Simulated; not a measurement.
**SnI₄: gradients before and after relaxing the atoms**

Start: a computed structure from the Materials Project (it need not be an observed phase), taken as it stands.

```cif
data_SnI4
_symmetry_space_group_name_H-M 'Pa-3'
_symmetry_Int_Tables_number 205
_cell_length_a 12.6159
_cell_length_b 12.6159
_cell_length_c 12.6159
_cell_angle_alpha 90.000
_cell_angle_beta 90.000
_cell_angle_gamma 90.000
loop_
_atom_site_label
_atom_site_type_symbol
_atom_site_symmetry_multiplicity
_atom_site_Wyckoff_symbol
_atom_site_fract_x
_atom_site_fract_y
_atom_site_fract_z
Sn Sn 8 c 0.1317 0.1317 0.1317
I9 I 8 c 0.2546 0.2546 0.2546
I17 I 24 d 0.0134 0.0041 0.2552
```

One atom of each set is listed.

The numbers come from a DFT calculation (PBE, plane waves and PAW, scalar-relativistic, 420 eV cutoff, Γ-centred 3×3×3 k-points, Fermi–Dirac smearing 0.02 eV).

The largest force at the start is 0.18 eV/Å. Relaxing the ions at fixed cell moves them by 0.036 Å at most (atom 29, I) and 0.029 Å rms.

| site | moved (Å) | first shell before | first shell after | V_zz before (10²¹ V/m²) | η before |
| --- | --- | --- | --- | --- | --- |
| Sn | 0.000 | 4 I at 2.69 Å | 4 I at 2.70–2.71 Å | -0.50 | 0.00 |
| I9 | 0.015 | 1 Sn at 2.69 Å | 1 Sn at 2.70 Å | 86.5 | 0.00 |
| I17 | 0.036 | 1 Sn at 2.69 Å | 1 Sn at 2.71 Å | 84.5 | 0.01 |

Q: How do the gradients change?

A: 

| site | V_zz after | η after | change of V_zz |
| --- | --- | --- | --- |
| Sn | -0.61 | 0.00 | -0.11 |
| I9 | 87.5 | 0.00 | +1.03 |
| I17 | 85.4 | 0.02 | +0.91 |

The largest change of V_zz is on I9, from 86.5 to 87.5. The whole tensor moves most on I17, by 2.20 along its most changed direction. In per cent, |V_zz| changes by +1 on I (all sites that start above 0.5).

Without spin–orbit coupling the gradients at and beside I can be off by some per cent, at some sites by more.

Cost: of two timed runs behind this (inputs of 40 atoms), the shorter took 60 s of wall time and the longer 2.4 min, on 4 threads of Intel Xeon 6975P-C (Granite Rapids). Launch command: `dft run input.yaml --threads 4 --pin off --max-ram 10240MiB --backend cpu --events-out ev --progress --plain --runs-dir out`. The hosts were shared with other jobs. The program was a development build.
